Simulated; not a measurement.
# NaCd15Te16: frames of a relaxation, Na_Cd, charge +0, atoms relaxed at the host's cell

All numbers are calculated (PBE, collinear spin, no spin-orbit coupling; PAW set soft_2, 420 eV, k-mesh 2×2×2 shifted by half a step), not measured.

Positions in Å and forces in eV/Å; free energies count from the last frame.

```
32
Lattice="6.620 6.620 6.620 -6.620 6.620 -6.620 -6.620 -6.620 6.620" Properties=species:S:1:pos:R:3:forces:R:3 pbc="T T T" step=1 dE=0.154eV
Na    0.000    0.000    0.000    0.000    0.000    0.000
Cd   -6.620    3.310   -3.310   -0.101    0.068   -0.068
Cd   -3.310    6.620   -3.310   -0.068    0.101   -0.068
Cd   -6.620    0.000    0.000    0.000    0.000    0.000
Cd   -3.310    3.310    0.000    0.068   -0.068   -0.101
Cd    0.000    6.620    0.000    0.000    0.000    0.000
Cd   -6.620   -3.310    3.310   -0.101   -0.068    0.068
Cd   -3.310    0.000    3.310    0.068   -0.101   -0.068
Cd    0.000    3.310    3.310    0.101   -0.068   -0.068
Cd    3.310    6.620    3.310    0.068    0.101    0.068
Cd   -3.310   -3.310    6.620   -0.068   -0.068    0.101
Cd    0.000    0.000    6.620    0.000    0.000    0.000
Cd    3.310    3.310    6.620    0.068    0.068    0.101
Cd   -6.620    3.310    3.310    0.101    0.068    0.068
Cd   -3.310    6.620    3.310   -0.068   -0.101    0.068
Cd   -3.310    3.310    6.620   -0.068    0.068   -0.101
Te    1.655    1.655    1.655    0.329    0.329    0.329
Te   -4.965    4.965   -1.655   -0.019    0.019    0.013
Te   -1.655    8.275   -1.655    0.019   -0.013    0.019
Te   -4.965    1.655    1.655   -0.013   -0.019   -0.019
Te   -1.655    4.965    1.655    0.019    0.013   -0.019
Te    1.655    8.275    1.655   -0.019   -0.013   -0.019
Te   -4.965   -1.655    4.965   -0.019    0.013    0.019
Te   -1.655    1.655    4.965    0.019   -0.019    0.013
Te    1.655    4.965    4.965   -0.013    0.019    0.019
Te   -1.655    1.655   -1.655   -0.329    0.329   -0.329
Te   -1.655   -1.655    8.275    0.019    0.019   -0.013
Te    1.655    1.655    8.275   -0.019   -0.019   -0.013
Te   -1.655   -1.655    1.655   -0.329   -0.329    0.329
Te   -4.965    4.965    4.965    0.329   -0.329   -0.329
Te   -8.275    1.655   -1.655    0.013   -0.019    0.019
Te   -8.275   -1.655    1.655    0.013    0.019   -0.019
```

```
32
Lattice="6.620 6.620 6.620 -6.620 6.620 -6.620 -6.620 -6.620 6.620" Properties=species:S:1:pos:R:3:forces:R:3 pbc="T T T" step=2 dE=0.040eV
Na    0.000    0.000    0.000    0.000    0.000    0.000
Cd   -6.670    3.293   -3.293    0.088   -0.074    0.074
Cd   -3.293    6.670   -3.293    0.074   -0.088    0.074
Cd   -6.620    0.000    0.000    0.000    0.000    0.000
Cd   -3.327    3.327   -0.050   -0.074    0.074    0.088
Cd    0.000    6.620    0.000    0.000    0.000    0.000
Cd   -6.670   -3.293    3.293    0.088    0.074   -0.074
Cd   -3.327   -0.050    3.327   -0.074    0.088    0.074
Cd    0.050    3.327    3.327   -0.088    0.074    0.074
Cd    3.293    6.670    3.293   -0.074   -0.088   -0.074
Cd   -3.293   -3.293    6.670    0.074    0.074   -0.088
Cd    0.000    0.000    6.620    0.000    0.000    0.000
Cd    3.293    3.293    6.670   -0.074   -0.074   -0.088
Cd   -6.570    3.293    3.293   -0.088   -0.074   -0.074
Cd   -3.293    6.570    3.293    0.074    0.088   -0.074
Cd   -3.293    3.293    6.570    0.074   -0.074    0.088
Te    1.766    1.766    1.766   -0.142   -0.142   -0.142
Te   -4.989    4.989   -1.685    0.003   -0.003    0.009
Te   -1.631    8.305   -1.631   -0.003   -0.009   -0.003
Te   -4.935    1.631    1.631   -0.009    0.003    0.003
Te   -1.631    4.935    1.631   -0.003    0.009    0.003
Te    1.631    8.305    1.631    0.003   -0.009    0.003
Te   -4.989   -1.685    4.989    0.003    0.009   -0.003
Te   -1.631    1.631    4.935   -0.003    0.003    0.009
Te    1.685    4.989    4.989   -0.009   -0.003   -0.003
Te   -1.766    1.766   -1.766    0.142   -0.142    0.142
Te   -1.631   -1.631    8.305   -0.003   -0.003   -0.009
Te    1.631    1.631    8.305    0.003    0.003   -0.009
Te   -1.766   -1.766    1.766    0.142    0.142   -0.142
Te   -4.854    4.854    4.854   -0.142    0.142    0.142
Te   -8.305    1.631   -1.631    0.009    0.003   -0.003
Te   -8.305   -1.631    1.631    0.009   -0.003    0.003
```

```
32
Lattice="6.620 6.620 6.620 -6.620 6.620 -6.620 -6.620 -6.620 6.620" Properties=species:S:1:pos:R:3:forces:R:3 pbc="T T T" step=4 dE=0.000eV
Na    0.000    0.000    0.000    0.000    0.000    0.000
Cd   -6.647    3.292   -3.292    0.005   -0.003    0.003
Cd   -3.292    6.647   -3.292    0.003   -0.005    0.003
Cd   -6.620    0.000    0.000    0.000    0.000    0.000
Cd   -3.328    3.328   -0.027   -0.003    0.003    0.005
Cd    0.000    6.620    0.000    0.000    0.000    0.000
Cd   -6.647   -3.292    3.292    0.005    0.003   -0.003
Cd   -3.328   -0.027    3.328   -0.003    0.005    0.003
Cd    0.027    3.328    3.328   -0.005    0.003    0.003
Cd    3.292    6.647    3.292   -0.003   -0.005   -0.003
Cd   -3.292   -3.292    6.647    0.003    0.003   -0.005
Cd    0.000    0.000    6.620    0.000    0.000    0.000
Cd    3.292    3.292    6.647   -0.003   -0.003   -0.005
Cd   -6.593    3.292    3.292   -0.005   -0.003   -0.003
Cd   -3.292    6.593    3.292    0.003    0.005   -0.003
Cd   -3.292    3.292    6.593    0.003   -0.003    0.005
Te    1.739    1.739    1.739   -0.015   -0.015   -0.015
Te   -4.983    4.983   -1.671    0.002   -0.002   -0.009
Te   -1.637    8.291   -1.637   -0.002    0.009   -0.002
Te   -4.949    1.637    1.637    0.009    0.002    0.002
Te   -1.637    4.949    1.637   -0.002   -0.009    0.002
Te    1.637    8.291    1.637    0.002    0.009    0.002
Te   -4.983   -1.671    4.983    0.002   -0.009   -0.002
Te   -1.637    1.637    4.949   -0.002    0.002   -0.009
Te    1.671    4.983    4.983    0.009   -0.002   -0.002
Te   -1.739    1.739   -1.739    0.015   -0.015    0.015
Te   -1.637   -1.637    8.291   -0.002   -0.002    0.009
Te    1.637    1.637    8.291    0.002    0.002    0.009
Te   -1.739   -1.739    1.739    0.015    0.015   -0.015
Te   -4.881    4.881    4.881   -0.015    0.015    0.015
Te   -8.291    1.637   -1.637   -0.009    0.002   -0.002
Te   -8.291   -1.637    1.637   -0.009   -0.002    0.002
```

Caveats: a carrier lies in a band of the host or at its edge, so the energy may hold band filling.

Timing: 5 timed runs behind this needed 1.8 s to 5.2 min of wall time each (median 13 s), on 8 threads of Arm Neoverse V1. Of these: PBE cell relaxation (2 atoms), 2.3 s; PBE phonon run, 13 s; PBE single point (32 atoms), 31 s; PBE relaxation (32 atoms), 5.2 min. Launch command: `dft run input.yaml --threads 8 --pin off --max-ram 16384MiB --backend cpu --events-out ev --progress --plain --runs-dir out`. The times give a sense of scale, and aren't a controlled comparison. The machines were shared with other jobs. The program was a development build.
